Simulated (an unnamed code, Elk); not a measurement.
# TiAl: levels along high-symmetry lines

```
Ti Al
1.0
     2.83730    0.00000    0.00000
     0.00000    2.83730    0.00000
     0.00000    0.00000    4.05910
Ti Al
1 1
Direct
  0.00000 0.00000 0.00000
  0.50000 0.50000 0.50000
```

Atoms are numbered in the order listed.

The cell is COD entry 1532769, as deposited and not checked against the literature; nothing was relaxed.

Spin polarisation is left out, and whether a magnetic state lies lower isn't shown here.

Theory: DFT, PBE, all-electron APW+lo, Dirac cores, scalar-relativistic bands in Elk 11.2.3 with local patches.

The runs use a Γ-centred 12×12×8 k mesh, Fermi–Dirac smearing of 0.0544 eV, R·Kmax = 8 on the mean sphere radius, lmax = 10, no spin polarisation; local orbitals for empty d or f shells were added to the species files; the unnamed code's LAPW agrees with Elk's plain run of this crystal in finding no gap (where the two part, Elk's levels and gaps are left out).

Points in fractions of the reciprocal vectors of this cell: Γ (0, 0, 0), X (0, 0.5, 0), M (0.5, 0.5, 0), Z (0, 0, 0.5), R (0, 0.5, 0.5), A (0.5, 0.5, 0.5). The path joins them by straight lines in the order Γ–X–M–Γ–Z–R–A–Z–X; legs that retrace an earlier one aren't tabulated. Energies are in eV from the Fermi level.

(1) Metal or insulator at this level of theory?

(2) Tabulate bands 6 to 13, counted from the lowest band of the run, along the path.

Answers

(1) No gap opens: metallic or semimetallic.

(2) 
| k (1/Å) | point | band 6 | band 7 | band 8 | band 9 | band 10 | band 11 | band 12 | band 13 |
| --- | --- | --- | --- | --- | --- | --- | --- | --- | --- |
| 0.00 | Γ | -32.59 | -32.59 | -8.99 | -1.83 | -0.83 | -0.29 | 2.13 | 2.13 |
| 0.17 |  | -32.62 | -32.59 | -8.88 | -1.74 | -0.79 | -0.40 | 2.15 | 2.26 |
| 0.34 |  | -32.69 | -32.59 | -8.53 | -1.49 | -0.71 | -0.66 | 2.20 | 2.63 |
| 0.51 |  | -32.80 | -32.58 | -7.97 | -1.18 | -0.99 | -0.78 | 2.28 | 2.48 |
| 0.68 |  | -32.91 | -32.57 | -7.21 | -1.53 | -1.29 | -0.71 | 2.14 | 2.36 |
| 0.85 |  | -32.98 | -32.56 | -6.26 | -2.63 | -1.52 | -0.43 | 1.87 | 2.43 |
| 1.02 |  | -32.98 | -32.55 | -5.15 | -3.91 | -1.64 | -0.26 | 1.73 | 2.47 |
| 1.11 | X | -32.97 | -32.55 | -4.57 | -4.50 | -1.66 | -0.24 | 1.71 | 2.48 |
| 1.20 |  | -32.97 | -32.56 | -4.56 | -4.47 | -1.64 | -0.20 | 1.64 | 2.38 |
| 1.38 |  | -32.97 | -32.62 | -4.40 | -4.21 | -1.49 | 0.08 | 1.19 | 1.79 |
| 1.57 |  | -32.96 | -32.72 | -4.12 | -3.69 | -1.21 | 0.57 | 0.59 | 1.09 |
| 1.75 |  | -32.94 | -32.83 | -3.77 | -2.96 | -0.84 | 0.06 | 0.49 | 1.01 |
| 1.94 |  | -32.93 | -32.92 | -3.43 | -2.05 | -0.47 | -0.30 | 0.06 | 0.89 |
| 2.12 |  | -32.98 | -32.92 | -3.21 | -1.00 | -0.47 | -0.22 | -0.16 | 0.08 |
| 2.21 | M | -32.98 | -32.92 | -3.19 | -0.49 | -0.49 | -0.41 | -0.19 | -0.19 |
| 2.31 |  | -32.98 | -32.92 | -3.22 | -0.98 | -0.48 | -0.21 | -0.17 | 0.08 |
| 2.49 |  | -32.96 | -32.93 | -3.65 | -1.66 | -0.39 | -0.38 | -0.04 | 0.90 |
| 2.68 |  | -32.92 | -32.91 | -4.69 | -1.55 | -0.61 | -0.25 | 0.22 | 1.34 |
| 2.86 |  | -32.86 | -32.85 | -5.86 | -1.14 | -0.79 | -0.17 | 0.57 | 1.50 |
| 3.04 |  | -32.79 | -32.77 | -6.93 | -0.89 | -0.87 | -0.25 | 0.99 | 1.66 |
| 3.23 |  | -32.72 | -32.70 | -7.81 | -1.06 | -0.81 | -0.43 | 1.41 | 2.13 |
| 3.41 |  | -32.65 | -32.65 | -8.46 | -1.42 | -0.63 | -0.63 | 1.78 | 2.71 |
| 3.60 |  | -32.61 | -32.61 | -8.86 | -1.72 | -0.78 | -0.41 | 2.04 | 2.39 |
| 3.78 | Γ | -32.59 | -32.59 | -8.99 | -1.83 | -0.83 | -0.29 | 2.13 | 2.13 |
| 3.95 |  | -32.59 | -32.59 | -8.88 | -2.33 | -0.81 | -0.05 | 2.08 | 2.08 |
| 4.12 |  | -32.59 | -32.59 | -8.55 | -3.31 | -0.76 | 0.28 | 1.97 | 1.97 |
| 4.30 |  | -32.59 | -32.59 | -8.06 | -4.34 | -0.70 | 0.53 | 1.85 | 1.85 |
| 4.47 |  | -32.59 | -32.59 | -7.59 | -5.11 | -0.66 | 0.66 | 1.77 | 1.77 |
| 4.55 | Z | -32.59 | -32.59 | -7.51 | -5.23 | -0.66 | 0.68 | 1.76 | 1.76 |
| 4.64 |  | -32.60 | -32.59 | -7.49 | -5.20 | -0.64 | 0.69 | 1.70 | 1.77 |
| 4.81 |  | -32.65 | -32.59 | -7.32 | -4.95 | -0.52 | 0.77 | 1.25 | 1.82 |
| 4.98 |  | -32.74 | -32.58 | -6.98 | -4.46 | -0.34 | 0.46 | 0.94 | 1.91 |
| 5.15 |  | -32.85 | -32.57 | -6.50 | -3.78 | -0.51 | -0.18 | 1.14 | 2.02 |
| 5.32 |  | -32.95 | -32.56 | -5.90 | -2.95 | -1.53 | -0.19 | 1.31 | 2.05 |
| 5.49 |  | -32.99 | -32.56 | -5.25 | -2.45 | -2.05 | -0.51 | 1.38 | 1.84 |
| 5.66 | R | -32.99 | -32.55 | -4.90 | -2.90 | -1.19 | -1.17 | 1.40 | 1.77 |
| 5.83 |  | -32.98 | -32.58 | -4.80 | -2.86 | -1.27 | -1.01 | 1.43 | 1.88 |
| 6.00 |  | -32.98 | -32.65 | -4.52 | -2.75 | -1.51 | -0.50 | 1.54 | 2.11 |
| 6.17 |  | -32.96 | -32.75 | -4.07 | -2.59 | -1.82 | 0.31 | 1.71 | 2.05 |
| 6.34 |  | -32.95 | -32.85 | -3.48 | -2.44 | -2.12 | 1.33 | 1.89 | 2.11 |
| 6.51 |  | -32.94 | -32.93 | -2.83 | -2.35 | -2.32 | 2.00 | 2.35 | 2.48 |
| 6.68 |  | -32.98 | -32.94 | -2.47 | -2.34 | -2.27 | 1.80 | 2.10 | 2.66 |
| 6.77 | A | -32.98 | -32.93 | -2.49 | -2.26 | -2.26 | 1.70 | 2.12 | 2.72 |
| 6.86 |  | -32.98 | -32.94 | -2.47 | -2.38 | -2.23 | 1.82 | 2.10 | 2.65 |
| 7.05 |  | -32.95 | -32.94 | -3.14 | -2.35 | -2.04 | 1.98 | 2.25 | 2.60 |
| 7.23 |  | -32.92 | -32.91 | -4.14 | -2.25 | -1.67 | 1.64 | 1.88 | 1.89 |
| 7.41 |  | -32.86 | -32.84 | -5.11 | -2.50 | -1.12 | 1.14 | 1.30 | 1.63 |
| 7.60 |  | -32.79 | -32.77 | -5.95 | -3.18 | -0.44 | 0.51 | 1.29 | 1.52 |
| 7.78 |  | -32.71 | -32.70 | -6.62 | -3.98 | 0.01 | 0.31 | 1.09 | 1.53 |
| 7.97 |  | -32.65 | -32.65 | -7.11 | -4.65 | -0.36 | 0.87 | 1.03 | 1.61 |
| 8.15 |  | -32.61 | -32.61 | -7.41 | -5.08 | -0.58 | 0.73 | 1.56 | 1.72 |
| 8.33 | Z | -32.59 | -32.59 | -7.51 | -5.23 | -0.66 | 0.68 | 1.76 | 1.76 |
| 8.51 |  | -32.61 | -32.59 | -7.56 | -4.97 | -0.62 | 0.68 | 1.61 | 1.79 |
| 8.69 |  | -32.67 | -32.59 | -7.62 | -4.29 | -0.53 | 0.52 | 1.43 | 1.89 |
| 8.88 |  | -32.75 | -32.58 | -7.53 | -3.40 | -0.49 | 0.02 | 1.62 | 2.02 |
| 9.06 |  | -32.85 | -32.57 | -7.24 | -2.50 | -0.94 | -0.26 | 2.11 | 2.17 |
| 9.24 |  | -32.94 | -32.56 | -6.73 | -2.06 | -1.55 | -0.39 | 2.05 | 2.32 |
| 9.42 |  | -32.98 | -32.56 | -5.99 | -2.89 | -1.55 | -0.38 | 1.84 | 2.42 |
| 9.60 |  | -32.98 | -32.55 | -5.06 | -3.99 | -1.64 | -0.26 | 1.73 | 2.47 |
| 9.69 | X | -32.97 | -32.55 | -4.57 | -4.50 | -1.66 | -0.24 | 1.71 | 2.48 |

Wall times with 2 atoms in the input: unnamed code, 16 s on one thread (processor not recorded). The times give a sense of scale. Some hosts were shared, and the unnamed code was a development build.
